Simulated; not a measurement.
# Fe: single point with r2SCAN

Crystal: Fe.

```
Fe
1.0
     2.99688    1.94174    1.96511
     1.49844    3.88348    1.96511
     1.49844    1.94174    3.93021
Fe
2
Cartesian
  0.0000 0.0000 0.0000
  2.9969 3.8835 3.9302
```

| Property | Result |
| --- | --- |
| Program | unnamed code |
| Task | single point |
| Functional | r2SCAN |
| Potentials or basis | all-electron LAPW, scalar-relativistic |
| Cutoff | 316 eV (chosen from the basis error) |
| Basis error allowed | 0.001 eV/atom |
| k mesh | 11 × 9 × 9 |
| Occupations | fermi-dirac, width 0.05 eV |
| Spin | no spin polarisation |

| Quantity | Value |
| --- | --- |
| Pressure | -28.0 GPa |
| Band gap on the k mesh | none (metal or under the smearing width) |

Stress tensor (GPa, compression positive):
```
-14.05  -0.06  -0.06
 -0.06 -33.81   0.11
 -0.06   0.11 -36.25
```

Levels at points of the mesh, in eV from the Fermi level:
| k point | band 13 | band 14 | band 15 | band 16 | band 17 | band 18 | band 19 | band 20 |
| --- | --- | --- | --- | --- | --- | --- | --- | --- |
| (0.00, 0.00, 0.00) | -1.79 | -1.36 | -0.37 | -0.26 | 0.05 | 0.23 | 0.32 | 1.09 |

Run time: 86 s on 2 threads of Arm Neoverse N1 (shared host), peak memory 1.2 GiB.

Caveat: the k mesh is thin for a metal, which can move the energy by tens of meV per atom; the pressure on the cell as given is tens of GPa; the run has no spin polarisation. Spin polarisation is off, so any magnetic state and its effect on volume and gap are missing.
